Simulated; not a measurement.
CrN:

```
Cr N
1.0
     0.00000    2.19986    2.19986
     2.19986    0.00000    2.19986
     2.19986    2.19986    0.00000
Cr N
1 1
Direct
  0.75000 0.75000 0.75000
  0.00000 0.00000 0.00000
```

The cell comes from a database or a generator and needn't be the stable form of this composition.

Base run:

| Item | Value |
| --- | --- |
| Program | unnamed code |
| Functional | LDA |
| Potentials or basis | built-in PAW |
| Cutoff | 420 eV (not typed: the program's choice for these potentials) |
| k mesh | 10 × 10 × 10 |
| Occupations | fermi-dirac, width 0.05 eV |
| Spin | collinear spin, ferromagnetic start |
| Starting moments | [3.0, 0.0] μB |

Its results: band gap on the k mesh none (metal or under the smearing width); pressure -18.0 GPa; net moment 1.67 μB per cell; site moments Cr +1.41; N -0.08 μB.

The run is repeated on the same cell with these changes: functional from LDA to r2SCAN; cutoff from 420 eV (not typed: the program's choice for these potentials) to 500 eV (not typed: the program's choice for these potentials). What comes out?

Band gap on the k mesh none (metal or under the smearing width); pressure -1.3 GPa; net moment 2.14 μB per cell; site moments Cr +1.82; N -0.11 μB.

Caveats: a cell with one magnetic atom can't hold antiferromagnetic order, which such compounds often take; the PAW data sets come from PBE, with cores solved anew for the run's functional, which leaves a small shift of forces and pressure; the magnetic or orbital state may not be the lowest (some runs).

Wall times with 2 atoms in the input: LDA band structure, 7.2 s; r2SCAN band structure, 11 s. They ran on 2 threads of Arm Neoverse V1. Launch command: `dft run input.yaml --threads 2 --pin off --max-ram 5632MiB --backend cpu --events-out ev --progress --plain --runs-dir out`. Each time covers all that its run computed. The hosts were shared with other jobs. The program was a development build.
